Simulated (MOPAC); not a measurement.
# AlAs at PM7: moving one setting at a time

Which settings matter? One reference run, then one change at a time; some changes are unwise on purpose.

Method: PM7, atoms fixed, no spin polarisation, in MOPAC 23.2.5.

### Step 1. The system as given

Symmetry: F-43m, No. 216, cubic system. Conventional cell: a = 5.678 Å, b = 5.678 Å, c = 5.678 Å, α = 90.00°, β = 90.00°, γ = 90.00°. Al (site symmetry -43m) is surrounded by 4 As at 2.46 Å. Around As (site symmetry -43m) lie 4 Al at 2.46 Å.

Structure file:

```
Al As
1.0
     0.00000    2.83893    2.83893
     2.83893    0.00000    2.83893
     2.83893    2.83893    0.00000
Al As
1 1
Direct
  0.00000 0.00000 0.00000
  0.25000 0.25000 0.25000
```

### Step 2. The reference run

The gap of PM6 and PM7 is a difference of Hartree-Fock-like orbital energies, with no screening; it often comes out too large, and it hangs on the parameters.

Contents of run.mop:

```
PM7 1SCF GRADIENTS AUX(PRECISION=6) THREADS=1
crystal as a cluster of 2x2x2 conventional cells

Al 8.516776 1 0.000000 1 -8.516776 1
As 9.936238 1 1.419463 1 -7.097313 1
Al 2.838925 1 0.000000 1 -8.516776 1
As 4.258388 1 1.419463 1 -7.097313 1
Al 5.677850 1 2.838925 1 -8.516776 1
As 7.097313 1 4.258388 1 -7.097313 1
Al 8.516776 1 5.677850 1 -8.516776 1
As 9.936238 1 7.097313 1 -7.097313 1
Al 5.677850 1 0.000000 1 -5.677850 1
As 7.097313 1 1.419463 1 -4.258388 1
Al 8.516776 1 2.838925 1 -5.677850 1
As 9.936238 1 4.258388 1 -4.258388 1
Al 8.516776 1 0.000000 1 -2.838925 1
As 9.936238 1 1.419463 1 -1.419463 1
Al 0.000000 1 2.838925 1 -8.516776 1
As 1.419463 1 4.258388 1 -7.097313 1
Al 2.838925 1 5.677850 1 -8.516776 1
As 4.258388 1 7.097313 1 -7.097313 1
Al 5.677850 1 8.516776 1 -8.516776 1
As 7.097313 1 9.936238 1 -7.097313 1
Al 0.000000 1 0.000000 1 -5.677850 1
As 1.419463 1 1.419463 1 -4.258388 1
Al 2.838925 1 2.838925 1 -5.677850 1
As 4.258388 1 4.258388 1 -4.258388 1
Al 5.677850 1 5.677850 1 -5.677850 1
As 7.097313 1 7.097313 1 -4.258388 1
Al 8.516776 1 8.516776 1 -5.677850 1
As 9.936238 1 9.936238 1 -4.258388 1
Al 2.838925 1 0.000000 1 -2.838925 1
As 4.258388 1 1.419463 1 -1.419463 1
Al 5.677850 1 2.838925 1 -2.838925 1
As 7.097313 1 4.258388 1 -1.419463 1
Al 8.516776 1 5.677850 1 -2.838925 1
As 9.936238 1 7.097313 1 -1.419463 1
Al 5.677850 1 0.000000 1 0.000000 1
As 7.097313 1 1.419463 1 -9.936238 1
Al 8.516776 1 2.838925 1 0.000000 1
As 9.936238 1 4.258388 1 -9.936238 1
Al 0.000000 1 8.516776 1 -8.516776 1
As 1.419463 1 9.936238 1 -7.097313 1
Al 0.000000 1 5.677850 1 -5.677850 1
As 1.419463 1 7.097313 1 -4.258388 1
Al 2.838925 1 8.516776 1 -5.677850 1
As 4.258388 1 9.936238 1 -4.258388 1
Al 0.000000 1 2.838925 1 -2.838925 1
As 1.419463 1 4.258388 1 -1.419463 1
Al 2.838925 1 5.677850 1 -2.838925 1
As 4.258388 1 7.097313 1 -1.419463 1
Al 5.677850 1 8.516776 1 -2.838925 1
As 7.097313 1 9.936238 1 -1.419463 1
Al 0.000000 1 0.000000 1 0.000000 1
As 1.419463 1 1.419463 1 -9.936238 1
Al 2.838925 1 2.838925 1 0.000000 1
As 4.258388 1 4.258388 1 -9.936238 1
Al 5.677850 1 5.677850 1 0.000000 1
As 7.097313 1 7.097313 1 -9.936238 1
Al 8.516776 1 8.516776 1 0.000000 1
As 9.936238 1 9.936238 1 -9.936238 1
Al 0.000000 1 8.516776 1 -2.838925 1
As 1.419463 1 9.936238 1 -1.419463 1
Al 0.000000 1 5.677850 1 0.000000 1
As 1.419463 1 7.097313 1 -9.936238 1
Al 2.838925 1 8.516776 1 0.000000 1
As 4.258388 1 9.936238 1 -9.936238 1
Tv 11.355701 1 0.000000 1 0.000000 1
Tv 0.000000 1 0.000000 1 -11.355701 1
Tv 0.000000 1 11.355701 1 0.000000 1
```

The run is started by

```sh
mopac run.mop
```

Output, cut to the lines that bear on the results:

```text
[...]
           Empirical Formula: Al32 As32  =    64 atoms
[...]
     SCF FIELD WAS ACHIEVED
[...]
                                                       MOPAC v23.2.5 Linux
          FINAL HEAT OF FORMATION =       -851.75704 KCAL/MOL =   -3563.75147 KJ/MOL
          H.o.F. per unit cell    =        -26.61741 KCAL, for 32 unit cells, unit cell = Al1 As1
          GRADIENT NORM           =         67.26466          =       8.40808 PER ATOM
          IONIZATION POTENTIAL    =         10.224113 EV
          HOMO LUMO ENERGIES (EV) =        -10.224 -2.573
          NO. OF FILLED LEVELS    =        128
          MOLECULAR WEIGHT        =       3260.9005         POINT GROUP:  C3v
          VOLUME OF UNIT CELL     =       1464.340 CUBIC ANGSTROMS
          DENSITY                 =          3.698 GRAMS/CC
                              A   =         11.356 ANGSTROMS
                              B   =         11.356 ANGSTROMS
                              C   =         11.356 ANGSTROMS
[...]
                             CARTESIAN COORDINATES
   1   Al        8.516776000     0.000000000    -8.516776000
   2   As        9.936238000     1.419463000    -7.097313000
   3   Al        2.838925000     0.000000000    -8.516776000
   4   As        4.258388000     1.419463000    -7.097313000
   5   Al        5.677850000     2.838925000    -8.516776000
   6   As        7.097313000     4.258388000    -7.097313000
   7   Al        8.516776000     5.677850000    -8.516776000
   8   As        9.936238000     7.097313000    -7.097313000
   9   Al        5.677850000     0.000000000    -5.677850000
  10   As        7.097313000     1.419463000    -4.258388000
  11   Al        8.516776000     2.838925000    -5.677850000
  12   As        9.936238000     4.258388000    -4.258388000
  13   Al        8.516776000     0.000000000    -2.838925000
[...]
              NET ATOMIC CHARGES AND DIPOLE CONTRIBUTIONS
  ATOM NO.   TYPE          CHARGE      No. of ELECS.   s-Pop       p-Pop       d-Pop
    1         Al           0.018576        2.9814     0.19616     2.10420     0.68107
    2         As          -0.018578        5.0186     1.24492     3.72642     0.04723
    3         Al           0.018581        2.9814     0.19616     2.10419     0.68107
    4         As          -0.018567        5.0186     1.24492     3.72641     0.04723
    5         Al           0.018564        2.9814     0.19615     2.10422     0.68107
    6         As          -0.018587        5.0186     1.24492     3.72642     0.04724
    7         Al           0.018559        2.9814     0.19615     2.10423     0.68107
    8         As          -0.018599        5.0186     1.24492     3.72643     0.04724
    9         Al           0.018564        2.9814     0.19615     2.10422     0.68107
   10         As          -0.018567        5.0186     1.24492     3.72641     0.04723
   11         Al           0.018564        2.9814     0.19615     2.10422     0.68107
   12         As          -0.018567        5.0186     1.24492     3.72641     0.04723
[...]
 * JOB ENDED NORMALLY *
[...]
```

Wall time 15 s (1 thread of Arm Neoverse V1, shared host); peak memory 0.1 GiB.

Gap 7.65 eV. The 64 atoms of the cluster fold only a few k-points onto the zone centre, so gap and energy may not be converged in the cluster's size.

### Step 3. Change: method = MNDO

Edit run.mop of step 2 so:

```diff
@@ -1,2 +1,2 @@
-PM7 1SCF GRADIENTS AUX(PRECISION=6) THREADS=1
+MNDO 1SCF GRADIENTS AUX(PRECISION=6) THREADS=1
 crystal as a cluster of 2x2x2 conventional cells
```

The run is started by

```sh
mopac run.mop
```

Output, cut to the lines that bear on the results:

```text
[...]
           Empirical Formula: Al32 As32  =    64 atoms
[...]
     SCF FIELD WAS ACHIEVED
[...]
                                                       MOPAC v23.2.5 Linux
          FINAL HEAT OF FORMATION =      -1124.70337 KCAL/MOL =   -4705.75890 KJ/MOL
          H.o.F. per unit cell    =        -35.14698 KCAL, for 32 unit cells, unit cell = Al1 As1
          GRADIENT NORM           =         67.81274          =       8.47659 PER ATOM
          IONIZATION POTENTIAL    =         10.733750 EV
          HOMO LUMO ENERGIES (EV) =        -10.734 -8.319
          NO. OF FILLED LEVELS    =        128
          MOLECULAR WEIGHT        =       3260.9005         POINT GROUP:  C3v
          VOLUME OF UNIT CELL     =       1464.340 CUBIC ANGSTROMS
          DENSITY                 =          3.698 GRAMS/CC
                              A   =         11.356 ANGSTROMS
                              B   =         11.356 ANGSTROMS
                              C   =         11.356 ANGSTROMS
[...]
              NET ATOMIC CHARGES AND DIPOLE CONTRIBUTIONS
  ATOM NO.   TYPE          CHARGE      No. of ELECS.   s-Pop       p-Pop
    1         Al           1.481886        1.5181     0.70620     0.81192
    2         As          -1.481862        6.4819     1.89644     4.58542
    3         Al           1.481860        1.5181     0.70620     0.81194
    4         As          -1.481815        6.4818     1.89646     4.58535
    5         Al           1.481790        1.5182     0.70634     0.81187
    6         As          -1.482036        6.4820     1.89645     4.58559
    7         Al           1.481817        1.5182     0.70634     0.81184
    8         As          -1.482115        6.4821     1.89643     4.58568
    9         Al           1.481793        1.5182     0.70633     0.81187
   10         As          -1.481815        6.4818     1.89646     4.58535
   11         Al           1.481790        1.5182     0.70634     0.81187
   12         As          -1.481809        6.4818     1.89646     4.58535
[...]
 * JOB ENDED NORMALLY *
[...]
```

Wall time 2.6 s (1 thread of Arm Neoverse V1, shared host); peak memory 0.023 GiB.

Totals of another method or basis aren't compared here.

### Step 4. Change: method = PM6-ORG

Edit run.mop of step 3 so:

```diff
@@ -1,2 +1,2 @@
-MNDO 1SCF GRADIENTS AUX(PRECISION=6) THREADS=1
+PM6-ORG 1SCF GRADIENTS AUX(PRECISION=6) THREADS=1
 crystal as a cluster of 2x2x2 conventional cells
```

The run is started by

```sh
mopac run.mop
```

Output:

```text
[... start of the log left out ...]
    53        Al          2.8389      2.8389      0.0000
    54        As          4.2584      4.2584     -9.9362
    55        Al          5.6779      5.6779      0.0000
    56        As          7.0973      7.0973     -9.9362
    57        Al          8.5168      8.5168      0.0000
    58        As          9.9362      9.9362     -9.9362
    59        Al          0.0000      8.5168     -2.8389
    60        As          1.4195      9.9362     -1.4195
    61        Al          0.0000      5.6779      0.0000
    62        As          1.4195      7.0973     -9.9362
    63        Al          2.8389      8.5168      0.0000
    64        As          4.2584      9.9362     -9.9362

          DATA ARE NOT AVAILABLE FOR ELEMENT NO. 13
          DATA ARE NOT AVAILABLE FOR ELEMENT NO. 33

          Parameters for some elements are missing

           Empirical Formula: Al32 As32  =    64 atoms

 ******************************************************************************
 *                                                                            *
 *     Error and normal termination messages reported in this calculation     *
 *                                                                            *
 * Parameters for some elements are missing                                   *
 * JOB ENDED NORMALLY                                                         *
 *                                                                            *
 ******************************************************************************

 TOTAL JOB TIME:             0.00 SECONDS

 == MOPAC DONE ==
```

Run time: 0.05 s. Hardware: 1 thread of Arm Neoverse V1, shared host; peak memory 0.014 GiB.

The program refused the job: «Parameters for some elements are missing».

### Step 5. Change: method = PM6-D3H4

Edit run.mop of step 4 so:

```diff
@@ -1,2 +1,2 @@
-PM6-ORG 1SCF GRADIENTS AUX(PRECISION=6) THREADS=1
+PM6-D3H4 1SCF GRADIENTS AUX(PRECISION=6) THREADS=1
 crystal as a cluster of 2x2x2 conventional cells
```

The run is started by

```sh
mopac run.mop
```

Output, cut to the lines that bear on the results:

```text
[...]
           Empirical Formula: Al32 As32  =    64 atoms
[...]
     SCF FIELD WAS ACHIEVED
[...]
                                                       MOPAC v23.2.5 Linux
          FINAL HEAT OF FORMATION =       7329.62309 KCAL/MOL =   30667.14300 KJ/MOL
          H.o.F. per unit cell    =        229.05072 KCAL, for 32 unit cells, unit cell = Al1 As1
          GRADIENT NORM           =        393.99982          =       49.24998 PER ATOM
          IONIZATION POTENTIAL    =          6.556312 EV
          HOMO LUMO ENERGIES (EV) =         -6.556 -3.345
          NO. OF FILLED LEVELS    =        128
          MOLECULAR WEIGHT        =       3260.9005         POINT GROUP:  C3v
          VOLUME OF UNIT CELL     =       1464.340 CUBIC ANGSTROMS
          DENSITY                 =          3.698 GRAMS/CC
                              A   =         11.356 ANGSTROMS
                              B   =         11.356 ANGSTROMS
                              C   =         11.356 ANGSTROMS
[...]
              NET ATOMIC CHARGES AND DIPOLE CONTRIBUTIONS
  ATOM NO.   TYPE          CHARGE      No. of ELECS.   s-Pop       p-Pop       d-Pop
    1         Al           0.057258        2.9427     0.98519     1.92134     0.03622
    2         As          -0.057298        5.0573     1.68235     3.36225     0.01269
    3         Al           0.057302        2.9427     0.98519     1.92129     0.03622
    4         As          -0.057299        5.0573     1.68235     3.36225     0.01270
    5         Al           0.057282        2.9427     0.98526     1.92124     0.03622
    6         As          -0.057344        5.0573     1.68228     3.36237     0.01270
    7         Al           0.057247        2.9428     0.98526     1.92128     0.03622
    8         As          -0.057345        5.0573     1.68227     3.36238     0.01269
    9         Al           0.057278        2.9427     0.98526     1.92125     0.03622
   10         As          -0.057299        5.0573     1.68235     3.36225     0.01270
   11         Al           0.057282        2.9427     0.98526     1.92124     0.03622
   12         As          -0.057295        5.0573     1.68236     3.36224     0.01270
[...]
 * JOB ENDED NORMALLY *
[...]
```

It took 14 s on 1 thread of Arm Neoverse V1, shared host; peak memory 0.11 GiB.

Totals of another method or basis aren't compared here. The state is unphysical (a heat of formation of +115 kcal/mol an atom), so these numbers say nothing of the crystal.

### Step 6. Change: method = RM1

Edit run.mop of step 5 so:

```diff
@@ -1,2 +1,2 @@
-PM6-D3H4 1SCF GRADIENTS AUX(PRECISION=6) THREADS=1
+RM1 1SCF GRADIENTS AUX(PRECISION=6) THREADS=1
 crystal as a cluster of 2x2x2 conventional cells
```

The run is started by

```sh
mopac run.mop
```

Output:

```text
[... start of the log left out ...]
    56        As          7.0973      7.0973     -9.9362
    57        Al          8.5168      8.5168      0.0000
    58        As          9.9362      9.9362     -9.9362
    59        Al          0.0000      8.5168     -2.8389
    60        As          1.4195      9.9362     -1.4195
    61        Al          0.0000      5.6779      0.0000
    62        As          1.4195      7.0973     -9.9362
    63        Al          2.8389      8.5168      0.0000
    64        As          4.2584      9.9362     -9.9362

 DATA ARE NOT AVAILABLE FOR ELEMENT NO. 13
 DATA ARE NOT AVAILABLE FOR ELEMENT NO. 33

          SOME ELEMENTS HAVE BEEN SPECIFIED FOR WHICH
          NO PARAMETERS ARE AVAILABLE.  CALCULATION STOPPED.

          Parameters for some elements are missing

           Empirical Formula: Al32 As32  =    64 atoms

 ******************************************************************************
 *                                                                            *
 *     Error and normal termination messages reported in this calculation     *
 *                                                                            *
 * Parameters for some elements are missing                                   *
 * JOB ENDED NORMALLY                                                         *
 *                                                                            *
 ******************************************************************************

 TOTAL JOB TIME:             0.01 SECONDS

 == MOPAC DONE ==
```

Wall time 0.05 s (1 thread of Arm Neoverse V1, shared host); peak memory 0.014 GiB.

The program refused the job: «Parameters for some elements are missing».

### Step 7. Change: ITRY = 3

Edit run.mop of step 6 so:

```diff
@@ -1,2 +1,2 @@
-RM1 1SCF GRADIENTS AUX(PRECISION=6) THREADS=1
+PM7 1SCF ITRY=3 GRADIENTS AUX(PRECISION=6) THREADS=1
 crystal as a cluster of 2x2x2 conventional cells
```

The run is started by

```sh
mopac run.mop
```

Output:

```text
[... start of the log left out ...]
    54      As          4.25838800  *   4.25838800  *  -9.93623800  *
    55      Al          5.67785000  *   5.67785000  *   0.00000000  *
    56      As          7.09731300  *   7.09731300  *  -9.93623800  *
    57      Al          8.51677600  *   8.51677600  *   0.00000000  *
    58      As          9.93623800  *   9.93623800  *  -9.93623800  *
    59      Al          0.00000000  *   8.51677600  *  -2.83892500  *
    60      As          1.41946300  *   9.93623800  *  -1.41946300  *
    61      Al          0.00000000  *   5.67785000  *   0.00000000  *
    62      As          1.41946300  *   7.09731300  *  -9.93623800  *
    63      Al          2.83892500  *   8.51677600  *   0.00000000  *
    64      As          4.25838800  *   9.93623800  *  -9.93623800  *
    65      Tv         11.35570100  *   0.00000000  *   0.00000000  *
    66      Tv          0.00000000  *   0.00000000  * -11.35570100  *
    67      Tv          0.00000000  *  11.35570100  *   0.00000000  *

          THE SCF CALCULATION FAILED.

          UNABLE TO ACHIEVE SELF-CONSISTENCE

 ******************************************************************************
 *                                                                            *
 *     Error and normal termination messages reported in this calculation     *
 *                                                                            *
 * THE SCF CALCULATION FAILED.                                                *
 * UNABLE TO ACHIEVE SELF-CONSISTENCE                                         *
 * JOB ENDED NORMALLY                                                         *
 *                                                                            *
 ******************************************************************************

 TOTAL JOB TIME:             2.33 SECONDS

 == MOPAC DONE ==
```

Run time: 2.5 s. Hardware: 1 thread of Arm Neoverse V1, shared host; peak memory 0.1 GiB.

The run did not converge: «UNABLE TO ACHIEVE SELF-CONSISTENCE».

### Step 8. Change: cluster = 1x1x1

Contents of run.mop:

```
PM7 1SCF GRADIENTS AUX(PRECISION=6) THREADS=1
crystal as a cluster of 1x1x1 conventional cells

Al 2.838925 1 0.000000 1 -2.838925 1
As 4.258388 1 1.419463 1 -1.419463 1
Al 0.000000 1 2.838925 1 -2.838925 1
As 1.419463 1 4.258388 1 -1.419463 1
Al 0.000000 1 0.000000 1 0.000000 1
As 1.419463 1 1.419463 1 -4.258388 1
Al 2.838925 1 2.838925 1 0.000000 1
As 4.258388 1 4.258388 1 -4.258388 1
Tv 5.677850 1 0.000000 1 0.000000 1
Tv 0.000000 1 0.000000 1 -5.677850 1
Tv 0.000000 1 5.677850 1 0.000000 1
```

The run is started by

```sh
mopac run.mop
```

Output:

```text
[... start of the log left out ...]

     1        Al          2.8389      0.0000     -2.8389
     2        As          4.2584      1.4195     -1.4195
     3        Al          0.0000      2.8389     -2.8389
     4        As          1.4195      4.2584     -1.4195
     5        Al          0.0000      0.0000      0.0000
     6        As          1.4195      1.4195     -4.2584
     7        Al          2.8389      2.8389      0.0000
     8        As          4.2584      4.2584     -4.2584

 General Reference for PM7:
 "Optimization of Parameters for Semiempirical Methods VI: More Modifications to the
 NDDO Approximations and Re-optimization of Parameters", J. J. P. Stewart, J. Mol. Mod., 1:32, 19 (2013)

           Empirical Formula: Al4 As4  =     8 atoms

          Excessive size of lattice vector summation
          To avoid this problem, pack atoms more tightly in the central unit cell (try MAKPOL)
          To over-ride this safety check, add keyword 'GEO-OK'

 ******************************************************************************
 *                                                                            *
 *     Error and normal termination messages reported in this calculation     *
 *                                                                            *
 * Excessive size of lattice vector summation                                 *
 * JOB ENDED NORMALLY                                                         *
 *                                                                            *
 ******************************************************************************

 TOTAL JOB TIME:             0.01 SECONDS

 == MOPAC DONE ==
```

It took 0.04 s on 1 thread of Arm Neoverse V1, shared host; peak memory 0.014 GiB.

The program refused the job: «Excessive size of lattice vector summation».

### Step 9. Results

| change | ends | gap (eV) | energy (meV/atom) | pressure (GPa) | time |
| --- | --- | --- | --- | --- | --- |
| none | converged | 7.65 | 0 | – | 15 s |
| method = MNDO | converged | -5.24 | – | – | 2.6 s |
| method = PM6-ORG | refused | – | – | – | 0.05 s |
| method = PM6-D3H4 | converged | -4.44 | – | – | 14 s |
| method = RM1 | refused | – | – | – | 0.05 s |
| ITRY = 3 | not converged | – | – | – | 2.5 s |
| cluster = 1x1x1 | refused | – | – | – | 0.04 s |

The first row holds values, the others changes from it. Keys are the program's: temperature in eV (tblite) or K (CP2K), cutoffs in Ry, CUTOFP in Å. 4 of the 6 changes gave no result. The changed runs test settings; they are no properties of the crystal.
